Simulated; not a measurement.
This script drives the program's Python interface.

Script `iro2_formation.py`:
```python
# -*- coding: utf-8 -*-
from collections import Counter
import warnings

import dft as az
import numpy as np
from tabulate import tabulate

PHASES = {
    "IrO2": (
        [(4.5051, 0.0, 0.0), (0.0, 4.5051, 0.0), (0.0, 0.0, 3.1586)],
        [
            ("Ir", (0.0, 0.0, 0.0)),
            ("Ir", (0.5, 0.5, 0.5)),
            ("O", (0.3077, 0.3077, 0.0)),
            ("O", (0.1923, 0.8077, 0.5)),
            ("O", (0.6923, 0.6923, 0.0)),
            ("O", (0.8077, 0.1923, 0.5)),
        ],
    ),
    "Ir": (
        [(0.0, 1.9156, 1.9156), (1.9156, 0.0, 1.9156), (1.9156, 1.9156, 0.0)],
        [
            ("Ir", (0.0, 0.0, 0.0)),
        ],
    ),
    "O2": (
        [(9.0, 0.0, 0.0), (0.0, 9.5, 0.0), (0.0, 0.0, 10.0)],
        [
            ("O", (0.5, 0.5, 0.4385)),
            ("O", (0.5, 0.5, 0.5615)),
        ],
    ),
}
MOMENTS = {"Ir": 0.5}  # parallel starting moments in muB


def build(vectors, sites):
    crystal = az.Crystal(lattice=az.Lattice.of(vectors))
    for symbol, position in sites:
        crystal = crystal.atom(symbol, position)
    return crystal

POLARISED = {"IrO2", "O2"}

GASES = {"O2"}


def run_phase(name, crystal):
    calc = (
        crystal.calculation()
        .functional("pbesol")
        .mixing("broyden", ndim=12, beta=0.6)
        .basis(39 * az.Ry, xc_grid=3)
        .scf(max_iterations=100, lower_state_search="light")
        .kpoints(spacing=0.39)
        .occupations("cold", width=0.02)
        .stress()
    )
    if name in POLARISED:
        calc = calc.spin("collinear")
    if name in GASES:
        return calc.kpoints(1, 1, 1).relax(force_tolerance=0.03).run(threads=1)
    calc = calc.relax(force_tolerance=0.03, cell=True)
    return calc.run(threads=1)


def counts(outcome):
    return Counter(site.symbol for site in outcome.lattice.sites)

def formation_energy(outcome, mu):
    n = counts(outcome)
    return (outcome.report["energy_sigma0_ev"] - sum(k * mu[element] for element, k in n.items())) / sum(n.values())


def volume_per_atom(outcome):
    return abs(np.linalg.det(outcome.lattice.cell_ang)) / len(outcome.lattice.sites)


def main():
    warnings.simplefilter("ignore")

    phases = {name: build(*cell) for name, cell in PHASES.items()}
    for name in ["IrO2"]:
        phases[name] = phases[name].moments({e: m for e, m in MOMENTS.items() if e in phases[name].species()})
    phases["O2"] = phases["O2"].moments(O=1.0)

    done = {name: run_phase(name, crystal) for name, crystal in phases.items()}

    references = {"Ir": "Ir", "O": "O2"}
    mu = {element: done[name].report["energy_sigma0_ev"] / len(done[name].lattice.sites) for element, name in references.items()}

    target = done["IrO2"]
    heat = formation_energy(target, mu)
    rows = [(name, len(o.lattice.sites), volume_per_atom(o), formation_energy(o, mu)) for name, o in done.items()]
    print(tabulate(rows, headers=["phase", "atoms", "V (A^3/atom)", "E_form (eV/atom)"], floatfmt=".4f", tablefmt="github"))


if __name__ == "__main__":
    main()
```

It is started by `python iro2_formation.py`. Estimate its wall time and peak memory on 1 thread of Intel(R) Xeon(R) 6975P-C (Granite Rapids) (shared host).

It took about 45 s, with a peak of 1.3 GiB, for 3 runs of the engine.

```console
$ python iro2_formation.py
| phase   |   atoms |   V (A^3/atom) |   E_form (eV/atom) |
|---------|---------|----------------|--------------------|
| IrO2    |       6 |        10.5075 |            -0.9096 |
| Ir      |       1 |        14.0998 |             0.0000 |
| O2      |       2 |       427.5000 |             0.0000 |
```

Caveats:
- These settings explore the input space; cutoff and mesh may be short of convergence.
- The SCF didn't keep the moments it started from (some shrank, vanished or turned); what is printed is the state reached.
- For the metals among these phases the mesh is modest: differences between phases can be off by up to 40 meV an atom.
- The program warned that this SCF threshold is loose for forces or stresses.
- Spin-orbit coupling, which matters for elements this heavy, is left out.
- The cells come from databases of deposited and of computed structures, and not all need be stable phases.
- The compound is the structure given, not necessarily its lowest; energies are at zero temperature, with no correction for gases. Magnetic phases start from parallel moments and may not end in their lowest magnetic state. A semilocal functional's error on such energies is often 0.05 to 0.1 eV an atom, and 0.1 to 0.3 eV against gases such as O2 or F2.
- The script silences warnings, which a real study should read.
